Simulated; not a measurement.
# MnPt (P4/mmm): notebook

The runs below take MnPt through relaxation of cell and atoms, with RPBE+D3(BJ), RPBE+D4, revPBE+D3(BJ).

All numbers are computed with an electronic-structure code; they aren't measurements. Logs are shortened: lines on timing, memory, paths and dates and some standing lists are left out, and cuts for length are marked.

## Step 1: The crystal as given

Symmetry: P4/mmm, No. 123, tetragonal system. The conventional cell has a = 2.830 Å, b = 2.830 Å, c = 3.660 Å, α = 90.00°, β = 90.00°, γ = 90.00°. Pt (site symmetry 4/mmm) has 8 Mn at 2.71 Å and 4 Pt at 2.83 Å as nearest neighbours. Mn (site symmetry 4/mmm) is surrounded by 8 Pt at 2.71 Å and 4 Mn at 2.83 Å.

## Step 2: Relaxation of cell and atoms, RPBE+D3(BJ), collinear spin, ferromagnetic start

Contents of input.yaml:

```yaml
crystal:
  lattice:
    - [2.83, 0.0, 0.0]
    - [0.0, 2.83, 0.0]
    - [0.0, 0.0, 3.66]
  atoms:
    - { symbol: Pt, position: [0.5, 0.5, 0.5] }
    - { symbol: Mn, position: [0.0, 0.0, 0.0], spin: 4.0 }
hamiltonian:
  xc: rpbe
  pseudopotentials: { kind: paw }
  dispersion: d3bj
magnetization:
  spin_polarized: true
kpoints:
  mp_grid: { grid: [9, 9, 7] }
scf:
  occupations: { method: fermi_dirac, width: 0.05 }
output:
  forces: true
  stress: true
relax:
  f_tol: 0.01
  max_steps: 40
  cell: { stress_tol: 0.05 }
```

Potentials or basis: built-in PAW.

Started as:

```bash
$ dft run input.yaml --threads 2 --pin off --max-ram 5632MiB --backend cpu --events-out ev --progress --plain --runs-dir out
```

The log of the run:

```text
Warning: RAYON_NUM_THREADS=2 ignored (pool sized by the plan → 2); use --threads N
Engine: dft, x86_64-unknown-linux-gnu
Pseudopotentials: kind: paw
Pseudopotential: Pt, paw, valence charge 18, recommended cutoff 420 eV (normal), Pt.paw
Pseudopotential: Mn, paw, valence charge 15, recommended cutoff 420 eV (normal), Mn.paw
Functional definition: RPBE
  parameter kappa = 0.804
  parameter beta = 0.06672455060314922
  exchange = rpbe_x(kappa = kappa, mu = beta*pi^2/3)
  correlation = pbe_c(beta = beta)
Crystal: 2 atoms, lattice volume = 29.313 Å³
Basis set: ecut = 420 eV, 545 PW (Γ), exchange–correlation on 40×40×50 points (8 copies of the dense FFT grid, shifted against one another)
Bands: 23, of which v1, the nominal top of the filled ones, is band 17 counted from 1 (16 counted from 0)
Symmetry: 16 space group operations
Space group: P4/mmm (ITA 123), of the structure as read, at distance tolerance 3.1e-5 Å
Magnetic group: BNS 123.339 (UNI 999), of the structure as read, at distance tolerance 3.1e-5 Å
k-points: 60 of 567
Non-local potential: Pt, projectors of the file, l = 0: 3, l = 1: 2, l = 2: 2, l = 3: 1
Non-local potential: Mn, projectors of the file, l = 0: 3, l = 1: 2, l = 2: 3, l = 3: 1
PAW form: soft (Blöchl's): semilocal exchange-correlation on the pseudo side does not see the compensation charge
PAW frozen core: Pt, regenerated for the run's functional, and the local potential with it (the file was generated under x = pbe(κ = 0.804, μ = 0.2195149727645171), c = pbe(β = 0.06672455060314922))
PAW frozen core: Mn, regenerated for the run's functional, and the local potential with it (the file was generated under x = pbe(κ = 0.804, μ = 0.2195149727645171), c = pbe(β = 0.06672455060314922))
PAW one-centre angular grid: Pt, 590 points (default); XC on 64 Gauss nodes
PAW one-centre angular grid: Mn, 590 points (default); XC on 64 Gauss nodes
Initial density: superposition of atomic densities (chi_scale 0.1, normalization cell)
Starting moments: Σ|m| = 4 μB on 1 of 2 sites
Initial wavefunctions: pseudopotential atomic-orbital guess
Functional: x = rpbe, c = pbe(β = 0.06672455060314922)
SCF iter   1: F=—  HF=-16446.597724 eV  |F-HF|=—  |Δ(HF+E_count)|=         —  Δρ=5.96e-2 (↑3.93e-2 ↓5.96e-2)  dr2=3.62e0  dr2_m=5.33e-2  M=3.961 μB ∫|m|=4.011 μB  β_m=0.30  ethr=3.10e-3  ⟨swp⟩=4.5  Hψ=10128  notcnv=0
Mixer restart at iter 1: flushing history
preconditioner: auto → none  [metal: Δε(μ)=0.012 eV  Ē_g=9.025 eV  σ=0.050 eV  W_gap=0.06  n_scr=6 (ndim 8)  ℏωp=28.3 eV  f_vac=0.000  D(μ)=1.93/eV (n_scr^D=20)  sad-step TF]
SCF iter   2: F=—  HF=-16446.430823 eV  |F-HF|=—  |Δ(HF+E_count)|=   1.67e-1  Δρ=3.76e-2 (↑2.00e-2 ↓3.76e-2)  dr2=1.15e0  dr2_m=3.83e-2  M=4.038 μB ∫|m|=4.095 μB  β_m=0.49  ethr=3.10e-3  ⟨swp⟩=2.0  Hψ=4313  notcnv=0  defer=141
SCF iter   3: F=—  HF=-16446.474322 eV  |F-HF|=—  |Δ(HF+E_count)|=   4.35e-2  Δρ=1.14e-2 (↑1.14e-2 ↓7.20e-3)  dr2=1.68e-2  dr2_m=1.68e-2  M=4.161 μB ∫|m|=4.243 μB  β_m=0.74  ethr=3.10e-3  ⟨swp⟩=2.0  Hψ=4295  notcnv=0  defer=143
SCF iter   4: F=—  HF=-16446.519657 eV  |F-HF|=—  |Δ(HF+E_count)|=         —  Δρ=9.48e-3 (↑9.48e-3 ↓6.11e-3)  dr2=5.59e-2  dr2_m=2.27e-3  M=4.181 μB ∫|m|=4.278 μB  β_m=0.74  ethr=5.08e-5  ⟨swp⟩=2.2  Hψ=6236  notcnv=0  defer=143
Mixer restart at iter 4: flushing history
SCF iter   5: F=—  HF=-16446.560964 eV  |F-HF|=—  |Δ(HF+E_count)|=   4.13e-2  Δρ=2.47e-2 (↑2.47e-2 ↓8.22e-3)  dr2=2.88e-1  dr2_m=2.15e-2  M=4.239 μB ∫|m|=4.345 μB  β_m=0.44  ethr=5.08e-5  ⟨swp⟩=3.1  Hψ=5876  notcnv=0  defer=143  recentre
SCF iter   6: F=—  HF=-16446.507508 eV  |F-HF|=—  |Δ(HF+E_count)|=   5.35e-2  Δρ=2.28e-3 (↑2.07e-3 ↓2.28e-3)  dr2=8.75e-4  dr2_m=1.13e-3  M=4.212 μB ∫|m|=4.314 μB  β_m=0.74  ethr=5.08e-5  ⟨swp⟩=2.8  Hψ=6248  notcnv=0  defer=143
SCF iter   7: F=—  HF=-16446.508027 eV  |F-HF|=—  |Δ(HF+E_count)|=   5.19e-4  Δρ=1.15e-3 (↑1.15e-3 ↓9.55e-4)  dr2=8.86e-4  dr2_m=1.51e-4  M=4.213 μB ∫|m|=4.319 μB  β_m=0.76  ethr=2.65e-6  ⟨swp⟩=2.0  Hψ=4683  notcnv=0  defer=143
SCF iter   8: F=—  HF=-16446.507980 eV  |F-HF|=—  |Δ(HF+E_count)|=   4.73e-5  Δρ=3.87e-4 (↑3.41e-4 ↓3.87e-4)  dr2=1.50e-4  dr2_m=9.44e-6  M=4.214 μB ∫|m|=4.322 μB  β_m=0.74  ethr=2.65e-6  ⟨swp⟩=1.1  Hψ=2805  notcnv=0  defer=143
SCF iter   9: F=—  HF=-16446.507970 eV  |F-HF|=—  |Δ(HF+E_count)|=   9.68e-6  Δρ=1.28e-4 (↑6.76e-5 ↓1.28e-4)  dr2=9.12e-6  dr2_m=1.26e-6  M=4.215 μB ∫|m|=4.323 μB  β_m=0.87  ethr=4.55e-7  ⟨swp⟩=1.7  Hψ=3182  notcnv=0  defer=143
SCF iter  10: F=—  HF=-16446.507962 eV  |F-HF|=—  |Δ(HF+E_count)|=   7.65e-6  Δρ=1.45e-5 (↑9.58e-6 ↓1.45e-5)  dr2=6.03e-8  dr2_m=2.11e-8  M=4.215 μB ∫|m|=4.323 μB  β_m=0.86  ethr=2.76e-8  ⟨swp⟩=2.2  Hψ=3696  notcnv=0  defer=143
[... 48 lines left out ...]
Initial wavefunctions: pseudopotential atomic-orbital guess (no wavefunctions were taken with the density)
iter 1 solved again at ethr=1.36e-7 eV; its pass at ethr=3.10e-3 eV (dr2=4.49e-5 eV) is discarded
SCF iter   1: F=—  HF=-16446.790662 eV  |F-HF|=—  |Δ(HF+E_count)|=         —  Δρ=3.38e-4 (↑2.74e-4 ↓3.38e-4)  dr2=6.49e-5  dr2_m=1.93e-6  M=3.759 μB ∫|m|=3.850 μB  β_m=0.65  ethr=1.36e-7  ⟨swp⟩=3.0  Hψ=18890  notcnv=0
preconditioner: auto → none  [metal: Δε(μ)=0.017 eV  Ē_g=10.315 eV  σ=0.050 eV  W_gap=0.08  n_scr=2 (ndim 8)  ℏωp=30.1 eV  f_vac=0.000  D(μ)=1.92/eV (n_scr^D=20)]
SCF iter   2: F=—  HF=-16446.790641 eV  |F-HF|=—  |Δ(HF+E_count)|=   2.15e-5  Δρ=3.78e-4 (↑3.78e-4 ↓1.41e-4)  dr2=4.16e-5  dr2_m=9.33e-6  M=3.761 μB ∫|m|=3.851 μB  β_m=0.39  ethr=1.36e-7  ⟨swp⟩=2.0  Hψ=4416  notcnv=0
SCF iter   3: F=—  HF=-16446.790643 eV  |F-HF|=—  |Δ(HF+E_count)|=   2.18e-6  Δρ=8.75e-5 (↑8.75e-5 ↓8.49e-5)  dr2=1.82e-6  dr2_m=2.52e-7  M=3.759 μB ∫|m|=3.850 μB  β_m=0.45  ethr=1.26e-7  ⟨swp⟩=2.3  Hψ=4133  notcnv=0
SCF iter   4: F=—  HF=-16446.790650 eV  |F-HF|=—  |Δ(HF+E_count)|=   6.82e-6  Δρ=4.96e-5 (↑3.56e-5 ↓4.96e-5)  dr2=5.82e-7  dr2_m=2.26e-7  M=3.759 μB ∫|m|=3.849 μB  β_m=0.61  ethr=5.53e-9  ⟨swp⟩=2.0  Hψ=3735  notcnv=0
SCF iter   5: F=—  HF=-16446.790656 eV  |F-HF|=—  |Δ(HF+E_count)|=   5.74e-6  Δρ=7.19e-5 (↑7.19e-5 ↓6.18e-5)  dr2=4.81e-7  dr2_m=9.60e-7  M=3.758 μB ∫|m|=3.849 μB  β_m=0.26  ethr=1.76e-9  ⟨swp⟩=2.0  Hψ=4677  notcnv=0
SCF iter   6: F=—  HF=-16446.790659 eV  |F-HF|=—  |Δ(HF+E_count)|=   3.19e-6  Δρ=5.03e-5 (↑5.03e-5 ↓2.77e-5)  dr2=1.53e-7  dr2_m=3.00e-7  M=3.758 μB ∫|m|=3.848 μB  β_m=0.58  ethr=1.46e-9  ⟨swp⟩=2.0  Hψ=4494  notcnv=0
SCF iter   7: F=—  HF=-16446.790660 eV  |F-HF|=—  |Δ(HF+E_count)|=   1.52e-6  Δρ=6.19e-6 (↑6.19e-6 ↓2.01e-6)  dr2=8.72e-9  dr2_m=2.44e-9  M=3.757 μB ∫|m|=3.847 μB  β_m=0.66  ethr=4.64e-10  ⟨swp⟩=2.1  Hψ=4705  notcnv=0
SCF iter   8: F=—  HF=-16446.790660 eV  |F-HF|=—  |Δ(HF+E_count)|=   1.58e-8  Δρ=2.22e-6 (↑2.22e-6 ↓8.11e-7)  dr2=1.03e-9  dr2_m=3.44e-10  M=3.757 μB ∫|m|=3.847 μB  β_m=0.83  ethr=2.64e-11  ⟨swp⟩=2.3  Hψ=4056  notcnv=0
SCF iter   9: F=—  HF=-16446.790660 eV  |F-HF|=—  |Δ(HF+E_count)|=   3.65e-9  Δρ=7.35e-7 (↑7.35e-7 ↓2.49e-7)  dr2=1.26e-10  dr2_m=3.45e-11  M=3.757 μB ∫|m|=3.847 μB  β_m=0.92  ethr=3.13e-12  ⟨swp⟩=2.0  Hψ=4653  notcnv=0
SCF iter  10: F=—  HF=-16446.790660 eV  |F-HF|=—  |Δ(HF+E_count)|=  3.86e-10  Δρ=1.16e-7 (↑1.16e-7 ↓1.07e-7)  dr2=8.28e-12  dr2_m=1.45e-12  M=3.757 μB ∫|m|=3.847 μB  β_m=0.96  ethr=1.00e-12  ⟨swp⟩=2.2  Hψ=3878  notcnv=0
SCF iter  11: F=-16446.790660 eV  HF=-16446.790660 eV  |F-HF|=1.46e-11  |Δ(HF+E_count)|=  4.37e-11  Δρ=5.59e-8 (↑3.32e-8 ↓5.59e-8)  dr2=2.33e-12  dr2_m=1.41e-13  M=3.757 μB ∫|m|=3.847 μB  ethr=1.00e-12  ⟨swp⟩=4.0  Hψ=11463  notcnv=0
SCF 5 converged in 11 iterations: F = -16446.790660 eV  dr2 = 2.33e-12
relax step   5: F+E_penalty+E_count = -16446.79066043 eV  Δ(F+E_penalty+E_count) = +2.999e-3 eV  max|allowed force component| = 1.607e-29 eV/Å  Δτ_max = 0.0000 Å  P = +0.017 GPa  Ω = 25.804 Å³  stress off target by 4.61e-2 GPa  SCF on the basis re-selected at this cell (its energy is not comparable with the rows above)  (11 SCF iters)
basis re-selected at this cell: Δ(F+E_penalty+E_count) = +2.999e-3 eV, ΔP = +0.026 GPa vs the last step (what re-selecting the basis moved, of the pressure what is left beyond the Pulay correction that the steps carried, after the strain that the cell walked since its last selection, with what the two solves' SCF thresholds leave and, on support functions, any second-order correction that the steps lacked; it is no measure of the basis error at this ecutwfc). The dense FFT grid was sized anew with the basis: this SCF ran on 20×20×24 points, the steps before it on 20×20×25, so part of this shift can come from that change (see relax.cell in the input reference). This SCF's stress stands 4.61e-2 GPa from its target on what of the cell is left free (relax.cell.stress_tol is 5.00e-2 GPa) and its largest allowed force component is 1.61e-29 eV/Å (relax.f_tol is 1.00e-2 eV/Å): within both
SCF converged after 11 iterations
Magnetization: 3.7568 μB (18.3784 up, 14.6216 down)
Absolute magnetization: 3.8483 μB (∫|ρ↑−ρ↓|, with the PAW one-centre terms)
Spin contamination: 0.0828 ħ² per cell (⟨S²⟩ above its minimum at these occupations)
Per-site moments (μB) at R_I (Å): [(0.36645059412608416, 1.069769508145214), (3.3173067618063627, 1.069769508145214)]
Free energy (F): -16446.790660 eV
Harris-Foulkes:  -16446.790660 eV  (|F-HF|=1.46e-11)
Internal energy: -16446.774719 eV  (E = F + TS)
E sigma→0 (E₀):  -16446.782690 eV
Entropy (-TS):   -0.015942 eV (-7.971 meV/atom)
Fermi energy:    22.907341 eV
--- Per-component energies (eV) ---
  E_band       = -270.370958
  E_kinetic    = 947.561640
  E_local      = -3039.312291  (includes V_loc(G=0)·N_el)
  E_nonlocal   = 443.473312
  E_hartree    = 1209.887353
  E_xc         = -378.564325
  E_vxc        = -451.928268  (∫ρ·V_xc dr)
  E_paw        = -10775.064064  (= ΣΔE_a)
  E_vpaw       = -589.940243  (= ΣTr[D̂ρ^β])
  E_aug_tail   = 0.000191  (compensation charges beyond the density's cutoff)
  E_ewald      = -4848.394128
  E_disp       = -6.275397  (pairwise vdW)
  E_core_change = -0.087009  (= ΣΔE_core)
  E_smearing   = -0.015942  (= −TS)
  E_closure    = 0.000000  (closes the sum)
  Σ components = -16446.790660   (vs F -16446.790660, Δ=0.00e0)
--- Forces (eV/Å), atoms counted from 1 ---
  atom   1  Pt     0.00000000     0.00000000     0.00000000
  atom   2  Mn    -0.00000000    -0.00000000     0.00000000
  max |Σ_I F_I| component: 3.10e-29 eV/Å
--- Stress (GPa, compression-positive) ---
        0.002437       0.000000       0.000000
        0.000000       0.002437       0.000000
        0.000000       0.000000       0.046133
  P = ⅓ Tr σ = 0.0170 GPa (0.170 kbar)
--- Relaxed structure (4 steps of the walk, 4 accepted, 1 SCFs on fresh bases) ---
  F+E_penalty+E_count = -16446.79066043 eV   max|allowed force component| = 1.607e-29 eV/Å   (the final SCF, on the basis selected at the relaxed cell)
  cell:  # Å, volume = 25.8039 Å³
    - [2.728592348815666, 1.3699686790008425e-33, 0.0]
    - [1.3699686790008425e-33, 2.728592348815666, 0.0]
    - [0.0, 0.0, 3.4658418701961753]
  atoms:
    - { symbol: Pt, position: [0.5, 0.5, 0.5] }
    - { symbol: Mn, position: [9.304266239724112e-37, -2.6583617827783177e-37, 0.0] }
```

Wall time 4.4 s (2 threads of AMD EPYC 9R45 (Zen 5), shared host); peak memory 0.41 GiB.

Results:

```
Free energy                            : -16446.7907 eV
Relaxed volume                         : 12.90 Å³/atom
Relaxed cell                           : a = 2.729 Å, b = 2.729 Å, c = 3.466 Å, α = 90.00°, β = 90.00°, γ = 90.00°
Space group after relaxing (to 0.05 Å) : P4/mmm (No. 123)
Energy gained by relaxing              : 141.3 meV/atom
Ionic steps                            : 5
Pressure after relaxing                : 0.0 GPa
Net moment                             : 3.76 μB per cell
Absolute moment                        : 3.85 μB per cell
Site moments                           : Pt +0.37; Mn +3.32 μB
```

The path:
| step | energy change (eV) | largest force (eV/Å) | volume (Å³) |
| --- | --- | --- | --- |
| 1 | 0.0000 | 0.0000 | 29.31 |
| 2 | -0.2856 | 0.0000 | 25.75 |
| 3 | -0.2857 | 0.0000 | 25.78 |
| 4 | -0.2857 | 0.0000 | 25.80 |
| 5 | -0.2827 | 0.0000 | 25.80 |

Final structure:
```
CELL_PARAMETERS angstrom
2.72859 0.00000 0.00000
0.00000 2.72859 0.00000
0.00000 0.00000 3.46584
ATOMIC_POSITIONS crystal
Pt 0.50000 0.50000 0.50000
Mn 0.00000 0.00000 0.00000
```

Caveat: the plane-wave basis is chosen anew once the cell has moved, so the energies of steps on either side of that aren't comparable; the volume moved by -12 % from the deposited cell, more than functionals usually miss; the PAW data sets come from PBE, with cores solved anew for the run's functional, which leaves a small shift of forces and pressure. Spin-orbit coupling is left out, which matters for the levels of Pt.

## Step 3: Relaxation of cell and atoms, RPBE+D4, collinear spin, ferromagnetic start

Changes to input.yaml since step 2:

```diff
@@ -11,3 +11,3 @@
   pseudopotentials: { kind: paw }
-  dispersion: d3bj
+  dispersion: d4
 magnetization:
```

Potentials or basis: built-in PAW.

Started as:

```bash
$ dft run input.yaml --threads 2 --pin off --max-ram 5632MiB --backend cpu --events-out ev --progress --plain --runs-dir out
```

The log of the run:

```text
Warning: RAYON_NUM_THREADS=2 ignored (pool sized by the plan → 2); use --threads N
[... 9 set-up lines as earlier in the session ...]
Crystal: 2 atoms, lattice volume = 29.313 Å³
Basis set: ecut = 420 eV, 545 PW (Γ), exchange–correlation on 40×40×50 points (8 copies of the dense FFT grid, shifted against one another)
Bands: 23, of which v1, the nominal top of the filled ones, is band 17 counted from 1 (16 counted from 0)
[... 2 set-up lines as earlier in the session ...]
Magnetic group: BNS 123.339 (UNI 999), of the structure as read, at distance tolerance 3.1e-5 Å
k-points: 60 of 567
[... 3 set-up lines as earlier in the session ...]
[... 113 lines left out ...]
  E_vxc        = -447.444289  (∫ρ·V_xc dr)
  E_paw        = -10776.363440  (= ΣΔE_a)
  E_vpaw       = -591.819508  (= ΣTr[D̂ρ^β])
  E_aug_tail   = 0.000176  (compensation charges beyond the density's cutoff)
  E_ewald      = -4638.325844
  E_disp       = -1.930754  (pairwise vdW)
  E_core_change = -0.087009  (= ΣΔE_core)
  E_smearing   = -0.005585  (= −TS)
  E_closure    = 0.000000  (closes the sum)
  Σ components = -16442.998091   (vs F -16442.998091, Δ=0.00e0)
--- Forces (eV/Å), atoms counted from 1 ---
  atom   1  Pt     0.00000000    -0.00000000     0.00000000
  atom   2  Mn     0.00000000     0.00000000     0.00000000
  max |Σ_I F_I| component: 1.26e-29 eV/Å
--- Stress (GPa, compression-positive) ---
       -0.019274       0.000000       0.000000
        0.000000      -0.019274       0.000000
        0.000000       0.000000       0.015329
  P = ⅓ Tr σ = -0.0077 GPa (-0.077 kbar)
--- Relaxed structure (5 steps of the walk, 5 accepted, 1 SCFs on fresh bases) ---
  F+E_penalty+E_count = -16442.99809068 eV   max|allowed force component| = 6.311e-30 eV/Å   (the final SCF, on the basis selected at the relaxed cell)
  cell:  # Å, volume = 29.4834 Å³
    - [2.9321834772696254, 1.7677015212914094e-34, 0.0]
    - [5.3031045638742285e-34, 2.9321834772696254, 0.0]
    - [0.0, 0.0, 3.429213909407239]
  atoms:
    - { symbol: Pt, position: [0.5, 0.5, 0.49999999999999994] }
    - { symbol: Mn, position: [-9.293632792593001e-34, -3.2996915628735875e-35, 0.0] }
```

Run time: 5.3 s. Hardware: 2 threads of AMD EPYC 9R45 (Zen 5), shared host; peak memory 0.43 GiB.

What came out:

| Item | Value |
| --- | --- |
| Free energy | -16442.9981 eV |
| Relaxed volume | 14.74 Å³/atom |
| Relaxed cell | a = 2.932 Å, b = 2.932 Å, c = 3.429 Å, α = 90.00°, β = 90.00°, γ = 90.00° |
| Space group after relaxing (to 0.05 Å) | P4/mmm (No. 123) |
| Energy gained by relaxing | 21.2 meV/atom |
| Ionic steps | 6 |
| Pressure after relaxing | 0.0 GPa |
| Net moment | 4.43 μB per cell |
| Absolute moment | 4.50 μB per cell |
| Site moments | Pt +0.44; Mn +3.88 μB |

Step by step:
```
step  energy change (eV)  largest force (eV/Å)  volume (Å³)
   1              0.0000                0.0000        29.31
   2             -0.0264                0.0000        29.27
   3             -0.0317                0.0000        29.94
   4             -0.0422                0.0000        29.45
   5             -0.0423                0.0000        29.48
   6             -0.0423                0.0000        29.48
```

Final structure:
```
Pt Mn
1.0
     2.93218    0.00000    0.00000
     0.00000    2.93218    0.00000
     0.00000    0.00000    3.42921
Pt Mn
1 1
Direct
  0.50000 0.50000 0.50000
  0.00000 0.00000 0.00000
```

Caveat: the plane-wave basis is chosen anew once the cell has moved, so the energies of steps on either side of that aren't comparable; the PAW data sets come from PBE, with cores solved anew for the run's functional, which leaves a small shift of forces and pressure. Spin-orbit coupling is left out, which matters for the levels of Pt.

## Step 4: Relaxation of cell and atoms, revPBE+D3(BJ), collinear spin, ferromagnetic start

Changes to input.yaml since step 3:

```diff
@@ -9,5 +9,5 @@
 hamiltonian:
-  xc: rpbe
+  xc: revpbe
   pseudopotentials: { kind: paw }
-  dispersion: d4
+  dispersion: d3bj
 magnetization:
@@ -21,2 +21,6 @@
   stress: true
+  write_density: true
+  write_potential: true
+  elf: true
+  volumetric_format: npy
 relax:
```

Started as:

```bash
$ dft run input.yaml --threads 2 --pin off --max-ram 5632MiB --backend cpu --events-out ev --progress --plain --runs-dir out
```

Wall time 5.4 s (2 threads of AMD EPYC 9R45 (Zen 5), shared host); peak memory 0.44 GiB.

It converged, with:

| Item | Value |
| --- | --- |
| Free energy | -16437.6253 eV |
| Relaxed volume | 14.55 Å³/atom |
| Relaxed cell | a = 2.916 Å, b = 2.916 Å, c = 3.421 Å, α = 90.00°, β = 90.00°, γ = 90.00° |
| Space group after relaxing (to 0.05 Å) | P4/mmm (No. 123) |
| Energy gained by relaxing | 19.9 meV/atom |
| Ionic steps | 6 |
| Pressure after relaxing | 0.0 GPa |
| Band gap on the k mesh | none (metal or under the smearing width) |
| Net moment | 4.42 μB per cell |
| Absolute moment | 4.48 μB per cell |
| Site moments | Pt +0.45; Mn +3.85 μB |

The path:
```
step  energy change (eV)  largest force (eV/Å)  volume (Å³)
   1              0.0000                0.0000        29.31
   2             -0.0230                0.0000        28.63
   3             -0.0356                0.0000        28.84
   4             -0.0397                0.0000        29.08
   5             -0.0399                0.0000        29.09
   6             -0.0398                0.0000        29.09
```

Final structure:
```xyz
2
Lattice="2.9162 0.0000 0.0000 0.0000 2.9162 0.0000 0.0000 0.0000 3.4209" Properties=species:S:1:pos:R:3 pbc="T T T"
Pt    1.4581    1.4581    1.7105
Mn    0.0000    0.0000    0.0000
```

Levels at points of the mesh, in eV from the Fermi level:
Spin up:
| k point | band 15 | band 16 | band 17 | band 18 | band 19 | band 20 | band 21 | band 22 | band 23 |
| --- | --- | --- | --- | --- | --- | --- | --- | --- | --- |
| (0.00, 0.00, 0.00) | -2.38 | -1.41 | -0.59 | -0.31 | -0.31 | 4.31 | 9.16 | 9.16 | 12.04 |
Spin down:
```csv
k point,band 11,band 12,band 13,band 14,band 15,band 16,band 17,band 18
"(0.00, 0.00, 0.00)",-5.39,-2.54,-2.54,-1.65,0.87,1.80,2.47,2.61
```

Caveat: the plane-wave basis is chosen anew once the cell has moved, so the energies of steps on either side of that aren't comparable; pairwise dispersion overbinds metals, which lowers pressure and volume; the PAW data sets come from PBE, with cores solved anew for the run's functional, which leaves a small shift of forces and pressure.

## Step 5: The runs side by side

```csv
level,pressure (GPa),moment (μB),relaxed volume (Å³/atom)
RPBE+D3(BJ),0.0,3.76,12.90
RPBE+D4,0.0,4.43,14.74
revPBE+D3(BJ),0.0,4.42,14.55
```

Alike in all rows: task relaxation of cell and atoms; potentials or basis built-in PAW; spin collinear, ferromagnetic start; cell relaxed; k mesh 9 × 9 × 7; cutoff (eV) 420; smearing fermi-dirac 0.05 eV.

Caveats: the plane-wave basis is chosen anew once the cell has moved, so the energies of steps on either side of that aren't comparable; the PAW data sets come from PBE, with cores solved anew for the run's functional, which leaves a small shift of forces and pressure; the volume moved by -12 % from the deposited cell, more than functionals usually miss (some runs); pairwise dispersion overbinds metals, which lowers pressure and volume (some runs).

Total energies depend on the potentials used, so only differences within one code and one set of settings carry meaning.
